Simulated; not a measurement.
A relaxation computed with an electronic-structure code, from input to last step.

```yaml
crystal:
  lattice:
    - [3.394657924, 0.0, 0.0]
    - [0.0, 3.5714630242, 0.0]
    - [0.0, 0.0, 5.7723155397]
  atoms:
    - { symbol: Ge, position: [0.0, 0.0, 0.0052753984] }
    - { symbol: Ge, position: [0.5, 0.5, 0.5052753984] }
    - { symbol: P, position: [0.0, 0.0, 0.4217246016] }
    - { symbol: P, position: [0.5, 0.5, 0.9217246016] }
basis:
  ecutwfc: 500
kpoints:
  mp_grid: { grid: [12, 12, 8] }
hamiltonian:
  xc: r2scan
scf:
  occupations: { method: gaussian, width: 0.1 }
output:
  forces: true
  stress: true
  eigenvalues: true
relax:
  adjacent_minimum: "off"
  f_tol: 0.008
  max_steps: 40
  cell: { stress_tol: 0.015, fix: [a, angles] }
```

```bash
dft run input.yaml --threads 1 --pin off --max-ram 1331MiB --backend cpu --events-out ev --progress --plain --runs-dir out
```

These are results of DFT r2SCAN, scalar-relativistic, plane waves, PAW, not measurements.

Of 5 frames 4 are shown, positions in Å and forces in eV/Å; the SCF threshold varies from step to step. Steps run on the plane waves of an earlier cell, with a Pulay correction in the pressure. The basis is chosen afresh for the last frame, the zero of the energies, and at times for earlier ones too; energy and pressure step there, also at an unchanged geometry.

```xyz
4
Lattice="3.3947 0.0000 0.0000 0.0000 3.5715 0.0000 0.0000 0.0000 5.7723" Properties=species:S:1:pos:R:3:forces:R:3 pbc="T T T" step=1 free_energy_over_end_meV_per_atom=1.54 pressure_GPa=2.55
Ge    0.0000    0.0000    0.0305    0.0000    0.0000    0.1436
Ge    1.6973    1.7857    2.9166    0.0000    0.0000    0.1436
P     0.0000    0.0000    2.4343    0.0000    0.0000   -0.1436
P     1.6973    1.7857    5.3205    0.0000    0.0000   -0.1436
4
Lattice="3.3947 0.0000 0.0000 0.0000 3.5626 0.0000 0.0000 0.0000 5.7184" Properties=species:S:1:pos:R:3:forces:R:3 pbc="T T T" step=2 free_energy_over_end_meV_per_atom=0.08 pressure_GPa=3.58
Ge    0.0000    0.0000    0.0289    0.0000    0.0000    0.0697
Ge    1.6973    1.7813    2.8881    0.0000    0.0000    0.0697
P     0.0000    0.0000    2.4129    0.0000    0.0000   -0.0696
P     1.6973    1.7813    5.2721    0.0000    0.0000   -0.0696
4
Lattice="3.3947 0.0000 0.0000 0.0000 3.5617 0.0000 0.0000 0.0000 5.7173" Properties=species:S:1:pos:R:3:forces:R:3 pbc="T T T" step=3 free_energy_over_end_meV_per_atom=-0.05 pressure_GPa=3.70
Ge    0.0000    0.0000    0.0324    0.0000    0.0000    0.0046
Ge    1.6973    1.7809    2.8910    0.0000    0.0000    0.0046
P     0.0000    0.0000    2.4089    0.0000    0.0000   -0.0044
P     1.6973    1.7809    5.2675    0.0000    0.0000   -0.0044
4
Lattice="3.3947 0.0000 0.0000 0.0000 3.5627 0.0000 0.0000 0.0000 5.7179" Properties=species:S:1:pos:R:3:forces:R:3 pbc="T T T" step=5 free_energy_over_end_meV_per_atom=0.00 pressure_GPa=3.66
Ge    0.0000    0.0000    0.0327    0.0000    0.0000   -0.0002
Ge    1.6973    1.7813    2.8917    0.0000    0.0000   -0.0002
P     0.0000    0.0000    2.4089    0.0000    0.0000    0.0002
P     1.6973    1.7813    5.2678    0.0000    0.0000    0.0002
```

Run time: the r2SCAN cell relaxation behind this (4 atoms in its input) needed 2.1 min of wall time on one thread (processor not recorded). The program was a development build.
